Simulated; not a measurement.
## YB$_{2}$: frozen-core PAW against all-electron methods

```
Y B
1.0
     3.30420    0.00000    0.00000
    -1.65210    2.86152    0.00000
     0.00000    0.00000    3.88496
Y B
1 2
Direct
  0.00000 0.00000 0.00000
  0.33333 0.66667 0.50000
  0.66667 0.33333 0.50000
```

Atom numbers follow the list: Y1, B2, B3.

The conventional cell has a = 3.304 Å, b = 3.304 Å, c = 3.885 Å, α = 90.00°, β = 90.00°, γ = 120.00°. Y (atom 1) has 12 B at 2.72 Å as nearest neighbours. B (atom 2) has 3 B at 1.91 Å as nearest neighbours.

The geometry is COD entry 1510853, unchecked; take it as a test cell. The listed cell was then made from it by scaling, straining or moving an atom.

Spin polarisation is left out, and whether a magnetic state lies lower isn't shown here.

All numbers are computed: DFT, PBEsol, PAW with the program's default frozen-core files, scalar-relativistic; DFT, PBEsol, all-electron LAPW, scalar-relativistic.

For PAW: a Γ-centred 11×11×9 k mesh, Fermi–Dirac smearing of 0.03 eV, cutoff 420 eV, no spin polarisation; the PAW files were made with PBE, and the program remakes their frozen cores for this functional. LAPW targets a basis error of 1 meV/atom. The runs share mesh, smearing and spin set-up. Plane-wave (PAW) pressures include the program's estimate of the Pulay term.

Stress and pressure are positive in compression.

PAW results:

| quantity | PAW |
| --- | --- |
| pressure (GPa) | -5.56 |
| stress xx (GPa) | -4.92 |
| stress zz (GPa) | -6.84 |

Question: What does all-electron LAPW give for the same quantities?

Answer: 
| quantity | LAPW |
| --- | --- |
| pressure (GPa) | -5.57 |
| stress xx (GPa) | -4.94 |
| stress zz (GPa) | -6.83 |

Run times: of two timed runs behind this (inputs of 3 atoms), the shorter took 2.8 s of wall time and the longer 17 s, on one thread of Arm Neoverse V2. Launch command: `dft run input.yaml --threads 1 --pin off --max-ram 4096MiB --backend cpu --events-out ev --progress --plain --runs-dir out`. The hosts were shared, so the times are rough. The program was a development build.
